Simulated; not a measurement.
# Ni₃Ge (Pm-3m) under several functionals

Plane-wave DFT with scalar-relativistic PAW potentials. The same structure was relaxed (cell and atoms, symmetry kept) in separate runs at each level. Whether it is the stable form of this composition wasn't checked. No spin polarisation.

| level | cutoff (eV) | k mesh | V (Å³/atom) | a (Å) | B0 (GPa) |
| --- | --- | --- | --- | --- | --- |
| LDA | 420 | 12×12×12 | 10.617 | 3.489 | – |
| PBEsol | 420 | 12×12×12 | 10.949 | 3.525 | 219 |
| PBE+D3(BJ) | 420 | 12×12×12 | 11.052 | 3.536 | – |
| PBE | 420 | 12×12×12 | 11.451 | 3.578 | 190 |

Task: Where does r2SCAN (500 eV, k mesh 12×12×12) fall?

Result: V (Å³/atom) 11.021, a (Å) 3.533, B0 (GPa) 215. Its volume is between those of PBEsol and PBE+D3(BJ). The usual order of volumes, LDA < PBEsol < PBE, holds here (10.617, 10.949, 11.451 Å³/atom). As a rule LDA overbinds; PBEsol, built on the gradient expansion of slowly varying densities, lies between LDA and PBE; PBE's stronger gradient term for exchange weakens bonds. Adding D3 to PBE changes the volume by -3.5 %; the term is attractive, so it pulls cells in. In metals the pairwise form ignores screening by the conduction electrons and often pulls in too far. r2SCAN lies 3.8 % under PBE in volume. B0 goes from 218.7 to 190.2 GPa as the volume grows by 4.6 %; on one curve with B' = 4.9 the volume alone, B ∝ V^(−B'), would give 175.9 GPa, and the rest of the difference is the functional's own stiffness.

Cost: 23 of the runs behind this (inputs of 4 atoms) needed 6.8 s to 2.1 min of wall time each (median 14 s), on one thread of various AMD EPYC, Arm Neoverse and Intel Xeon processors. For example: PBE single point (7 runs), 7.2 to 16 s each; r2SCAN single point (4 runs), 33 to 48 s each; PBEsol cell relaxation, 59 s; r2SCAN cell relaxation, 2.1 min. This isn't a like-for-like benchmark. The hosts were shared, and the program was a development build.
